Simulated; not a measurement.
## Relaxation of MgI2

Theory: DFT r2SCAN, scalar-relativistic, plane waves, PAW. Settings: 500 eV cutoff, 6×6×4 k-mesh, Gaussian smearing of 0.02 eV, no spin polarisation.

What was changed in MgCl2: Cl → I on all its sites, cell and atoms relaxed.

Input:

```yaml
crystal:
  lattice:
    - [4.1887137003, 0.0, 0.0]
    - [-2.0943568502, 3.6275324737, 0.0]
    - [0.0, 0.0, 7.0613769652]
  atoms:
    - { symbol: Mg, position: [0.0, 0.0, 0.0] }
    - { symbol: I, position: [0.3333333333, 0.6666666667, 0.2363571996] }
    - { symbol: I, position: [0.6666666667, 0.3333333333, 0.7636428004] }
basis:
  ecutwfc: 500
kpoints:
  mp_grid: { grid: [6, 6, 4] }
hamiltonian:
  xc: r2scan
scf:
  occupations: { method: gaussian, width: 0.02 }
output:
  forces: true
  stress: true
  eigenvalues: true
relax:
  adjacent_minimum: "off"
  f_tol: 0.01
  max_steps: 60
  cell: { stress_tol: 0.1 }
```

F is the free energy. Steps run on the plane waves of an earlier cell, but the last one, and at times one on the way, on a freshly chosen basis, so a repeated geometry can differ a little in energy.

Steps:

| step | F − F(1) (eV) | largest force component (eV/Å) | V (Å³/atom) | P (GPa) |
| --- | --- | --- | --- | --- |
| 1 | 0.0000 | 0.038 | 35.765 | -0.02 |
| 2 | -0.0001 | 0.052 | 36.117 | 0.10 |
| 3 | -0.0008 | 0.008 | 36.062 | 0.04 |
| 4 | -0.0010 | 0.003 | 36.145 | 0.01 |
| 5 | -0.0011 | 0.003 | 36.145 | 0.01 |

Relaxed structure:

```xyz
3
Lattice="4.1881 0.0000 0.0000 -2.0940 3.6270 0.0000 0.0000 0.0000 7.1386" Properties=species:S:1:pos:R:3 pbc="T T T"
Mg    0.0000    0.0000    0.0000
I     0.0000    2.4180    1.6649
I     2.0940    1.2090    5.4737
```

The structure is trigonal, space group P-3m1 (No. 164). The conventional cell has a = 4.188 Å, b = 4.188 Å, c = 7.139 Å, α = 90.00°, β = 90.00°, γ = 120.00°. Mg (site symmetry -3m) has 6 I at 2.94 Å as nearest neighbours. Around I (site symmetry 3m) lie 3 Mg at 2.94 Å.

The run converged. The run took of the order of 28 core-seconds.